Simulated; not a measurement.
# ZnPt: pressure up to the limit of the methods

How does ZnPt answer strong compression, and how long do frozen cores keep up with all electrons? Methods of the runs shown: LAPW and crystal datasets. Companion runs by PAW are cited. Its runs: the reference run (LAPW); volume scaled by 1 (crystal datasets); volume scaled by 0.9 (LAPW); volume scaled by 0.65 (LAPW); volume scaled by 0.4 (LAPW and crystal datasets).

Method: DFT r²SCAN, with the methods named in each step.

## (1) Starting point

The structure is tetragonal, space group P4/mmm (No. 123). Conventional cell: a = 2.867 Å, b = 2.867 Å, c = 3.503 Å, α = 90.00°, β = 90.00°, γ = 90.00°. Zn (site symmetry 4/mmm) is surrounded by 8 Pt at 2.68 Å and 4 Zn at 2.87 Å. Pt (site symmetry 4/mmm) is surrounded by 8 Zn at 2.68 Å and 4 Pt at 2.87 Å.

Coordinates:

```cif
data_structure
_symmetry_space_group_name_H-M 'P 1'
_symmetry_Int_Tables_number 1
_cell_length_a 2.8669
_cell_length_b 2.8669
_cell_length_c 3.5030
_cell_angle_alpha 90.000
_cell_angle_beta 90.000
_cell_angle_gamma 90.000
_cell_volume 28.79
loop_
_atom_site_label
_atom_site_type_symbol
_atom_site_fract_x
_atom_site_fract_y
_atom_site_fract_z
_atom_site_occupancy
Zn1 Zn 0.50000 0.50000 0.50000 1
Pt1 Pt 0.00000 0.00000 0.00000 1
```

Whether this phase is the stable one at these pressures isn't tested.

Atoms are numbered in the order of the input: Zn1, Pt2.

## (2) The reference volume, LAPW

The input, input.yaml:

```yaml
crystal:
  lattice:
    - [2.866860299, 0.0, 0.0]
    - [0.0, 2.866860299, 0.0]
    - [0.0, 0.0, 3.5029995604]
  atoms:
    - { symbol: Zn, position: [0.5, 0.5, 0.5] }
    - { symbol: Pt, position: [0.0, 0.0, 0.0] }
kpoints:
  mp_grid: { grid: [13, 13, 10] }
  band_path:
    path:
      - [0.0, 0.0, 0.0]
      - [0.0, 0.5, 0.0]
      - [0.5, 0.5, 0.0]
      - [0.0, 0.0, 0.0]
      - [0.0, 0.0, 0.5]
      - [0.0, 0.5, 0.5]
      - [0.5, 0.5, 0.5]
      - [0.0, 0.0, 0.5]
      - [0.0, 0.5, 0.0]
    npoints: 14
scf:
  occupations: { method: fermi_dirac, width: 0.05 }
hamiltonian:
  xc: r2scan
  pseudopotentials: { kind: all_electron, lapw: { basis_error: 0.001 } }
output:
  forces: true
  stress: true
  eigenvalues: true
  populations: true
```

Run with:

```bash
$ dft run input.yaml --threads 1 --pin off --max-ram 2048MiB --backend cpu --events-out ev --progress --plain --runs-dir out
```

## (3) Volume scaled by 1, crystal datasets

The input, input.yaml:

```yaml
crystal:
  lattice:
    - [2.866860299, 0.0, 0.0]
    - [0.0, 2.866860299, 0.0]
    - [0.0, 0.0, 3.5029995604]
  atoms:
    - { symbol: Zn, position: [0.5, 0.5, 0.5] }
    - { symbol: Pt, position: [0.0, 0.0, 0.0] }
kpoints:
  mp_grid: { grid: [13, 13, 10] }
scf:
  occupations: { method: fermi_dirac, width: 0.05 }
hamiltonian:
  xc: r2scan
  pseudopotentials: { kind: all_electron, datasets: crystal }
output:
  forces: true
  stress: true
  eigenvalues: true
  efg: { contact_densities: true }
```

## (4) Volume scaled by 0.9, LAPW

The input, input.yaml:

```yaml
crystal:
  lattice:
    - [2.7842447232, 0.0, 0.0]
    - [0.0, 2.7842447232, 0.0]
    - [0.0, 0.0, 3.3425725527]
  atoms:
    - { symbol: Zn, position: [0.5, 0.5, 0.5] }
    - { symbol: Pt, position: [0.0, 0.0, 0.0] }
kpoints:
  mp_grid: { grid: [13, 13, 10] }
  band_path:
    path:
      - [0.0, 0.0, 0.0]
      - [0.0, 0.5, 0.0]
      - [0.5, 0.5, 0.0]
      - [0.0, 0.0, 0.0]
      - [0.0, 0.0, 0.5]
      - [0.0, 0.5, 0.5]
      - [0.5, 0.5, 0.5]
      - [0.0, 0.0, 0.5]
      - [0.0, 0.5, 0.0]
    npoints: 6
scf:
  occupations: { method: fermi_dirac, width: 0.05 }
hamiltonian:
  xc: r2scan
  pseudopotentials: { kind: all_electron, lapw: { basis_error: 0.001 } }
output:
  forces: true
  stress: true
  eigenvalues: true
  populations: true
```

## (5) Volume scaled by 0.65, LAPW

input.yaml: that of step 4 with these lines changed.

```diff
@@ -2,5 +2,5 @@
   lattice:
-    - [2.7842447232, 0.0, 0.0]
-    - [0.0, 2.7842447232, 0.0]
-    - [0.0, 0.0, 3.3425725527]
+    - [2.5458490725, 0.0, 0.0]
+    - [0.0, 2.5458490725, 0.0]
+    - [0.0, 0.0, 2.8873617135]
   atoms:
```

## (6) Volume scaled by 0.4, LAPW

input.yaml: that of step 5 with these lines changed.

```diff
@@ -2,5 +2,5 @@
   lattice:
-    - [2.5458490725, 0.0, 0.0]
-    - [0.0, 2.5458490725, 0.0]
-    - [0.0, 0.0, 2.8873617135]
+    - [2.232056351, 0.0, 0.0]
+    - [0.0, 2.232056351, 0.0]
+    - [0.0, 0.0, 2.3115475184]
   atoms:
```

## (7) Volume scaled by 0.4, crystal datasets

The input, input.yaml:

```yaml
crystal:
  lattice:
    - [2.232056351, 0.0, 0.0]
    - [0.0, 2.232056351, 0.0]
    - [0.0, 0.0, 2.3115475184]
  atoms:
    - { symbol: Zn, position: [0.5, 0.5, 0.5] }
    - { symbol: Pt, position: [0.0, 0.0, 0.0] }
kpoints:
  mp_grid: { grid: [13, 13, 10] }
scf:
  occupations: { method: fermi_dirac, width: 0.05 }
hamiltonian:
  xc: r2scan
  pseudopotentials: { kind: all_electron, datasets: crystal }
output:
  forces: true
  stress: true
  eigenvalues: true
  efg: { contact_densities: true }
```

(Steps that only read results are left out.)

Q: Predict the outcome of this session. Wanted: LAPW pressure at 0.4 of the volume; PAW pressure at 0.4 of the volume; crystal datasets pressure at 0.4 of the volume; fitted bulk modulus at zero pressure.

As calculated:

| quantity | value |
| --- | --- |
| LAPW pressure at 0.4 of the volume | 1592.9 GPa |
| PAW pressure at 0.4 of the volume | 1599.3 GPa |
| crystal datasets pressure at 0.4 of the volume | 1592.9 GPa |
| fitted bulk modulus at zero pressure (LAPW) | 208 GPa |
| its pressure derivative | 4.64 |

What this shows: At 0.4 of the starting volume LAPW gives 1593 GPa. One third-order Birch-Murnaghan curve follows these points (B₀ = 208 GPa, B′ = 4.64, misfit at most 4.33 GPa). A fit over so wide a range leans to the high pressures, so B₀ can be off by several per cent. Where LAPW's pressure is over 3 GPa, PAW's departs from it by at most 0.4 %, at 0.4 of the volume. The ions are at rest, and the electrons smeared by 0.05 eV. Spin-orbit coupling is left out, though the cell holds Pt; in elements this heavy it can shift bands and gaps by tenths of an eV.

Cost: 14 timed runs behind this (inputs of 2 atoms) needed 12 s to 1.7 min of wall time each (median 46 s), on one thread of Arm Neoverse V1. The hosts were shared, so the times are rough. The program was a development build.
